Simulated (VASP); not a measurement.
A run of VASP 6.6.1 is set up as follows.

Contents of POSCAR:

```
LiBr
1.0
    0.0000000000      2.7506500000      2.7506500000
    2.7506500000      0.0000000000      2.7506500000
    2.7506500000      2.7506500000      0.0000000000
Br Li
1 1
Direct
    0.5000000000      0.5000000000      0.5000000000
    0.0000000000      0.0000000000      0.0000000000
```

INCAR.step1

```
ALGO = Fast
EDIFF = 1E-8
ENCUT = 500
GGA = CA
ISMEAR = 0
LASPH = T
LCHARG = F
LREAL = F
LWAVE = T
NELM = 100
PREC = Accurate
SIGMA = 0.01
```

File INCAR.step2:

```
ALGO = Exact
EDIFF = 1E-8
ENCUT = 500
GGA = CA
ISMEAR = 0
ISTART = 1
LASPH = T
LCHARG = F
LOPTICS = T
LREAL = F
LWAVE = T
NBANDS = 261
NELM = 1
PREC = Accurate
SIGMA = 0.01
```

Contents of INCAR.step3:

```
ALGO = QPGW0
EDIFF = 1E-8
ENCUT = 500
ENCUTGW = 150
GGA = CA
ISMEAR = 0
ISTART = 1
LASPH = T
LCHARG = F
LREAL = F
LWAVE = F
NBANDS = 261
NBANDSGW = 16
NELMGW = 4
NOMEGA = 48
PREC = Accurate
PRECFOCK = Fast
SIGMA = 0.01
```

Contents of KPOINTS:

```
k-points
0
Gamma
  4 4 4
```

Potentials or basis: VASP PAW LDA potentials, release 64 (Br_GW, Li_GW).

Command:

```sh
$ cat potpaw_LDA.64/Br_GW/POTCAR potpaw_LDA.64/Li_GW/POTCAR > POTCAR
$ cp INCAR.step1 INCAR
$ mpirun -np 1 vasp_std > vasp.out
$ cp INCAR.step2 INCAR
$ mpirun -np 1 vasp_std > vasp.out
$ cp INCAR.step3 INCAR
$ mpirun -np 1 vasp_std > vasp.out
```

Task: What does it give for the quasiparticle gap?

Result: 7.54 eV.

Task: Predict the least direct quasiparticle gap.

Result: 7.54 eV.

Task: Estimate the band gap on the k mesh, mean-field level.

Result: 4.63 eV, direct.

Quasiparticle gap after each update of the energies (eV): 7.06, 7.45, 7.53, 7.54

Caveat: the k mesh is coarse (spacing up to 0.49 Å⁻¹), so the values aren't converged; bands, screening cutoff and mesh are small and nothing is extrapolated, so the quasiparticle values aren't converged.

Time and hardware: the VASP run behind this (2 atoms in its input) took 12 min of wall time on one MPI rank of Intel Xeon 6975P-C (Granite Rapids). The host was shared, so the time is rough.
